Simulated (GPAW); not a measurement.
Runs of GPAW 26.7.0 on Ta3Ru. It takes space group Fm-3m (No. 225, cubic). Conventional cell: a = 6.437 Å, b = 6.437 Å, c = 6.437 Å, α = 90.00°, β = 90.00°, γ = 90.00°. Ta (site symmetry m-3m) has 8 Ta at 2.79 Å as nearest neighbours. Ta (site symmetry -43m) is surrounded by 4 Ta at 2.79 Å and 4 Ru at 2.79 Å. Around Ru (site symmetry m-3m) lie 8 Ta at 2.79 Å. The cell comes from a database or a generator and needn't be the stable form of this composition.

```tsv
task	level	potentials or basis	band path	band points	pressure (GPa)	V0 of scaled cells (Å³/atom)	B0 (GPa)
equation of state	LDA	the program's PAW data sets (release 1.2.1) made for this functional, pw	-	-	-	(b)	257
equation of state	PBEsol	PAW data sets generated in the run's folder for this functional, pw	-	-	-	16.33	243
band structure	PBEsol	PAW data sets generated in the run's folder for this functional, pw	GXWKGLUWLK,UX	100	(a)	-	-
band structure	LDA	the program's PAW data sets (release 1.2.1) made for this functional, pw	GXWKGLUWLK,UX	100	-10.5	-	-
```

Alike in all rows: no spin polarisation; cell as given; k mesh 7 × 7 × 7; cutoff (eV) 600; smearing fermi-dirac 0.05 eV.

**Question.** Estimate the missing entries.

**Answer.** (a) -4.8; (b) 15.94.

Wall time of the runs with 4 atoms in the input: LDA band structure, 3 min; PBEsol band structure, 3.1 min; LDA equation of state, 6 min; PBEsol equation of state, 6.2 min. They ran on one thread of Arm Neoverse V2. The times give a sense of scale, and aren't a controlled comparison. The hosts were shared with other jobs.
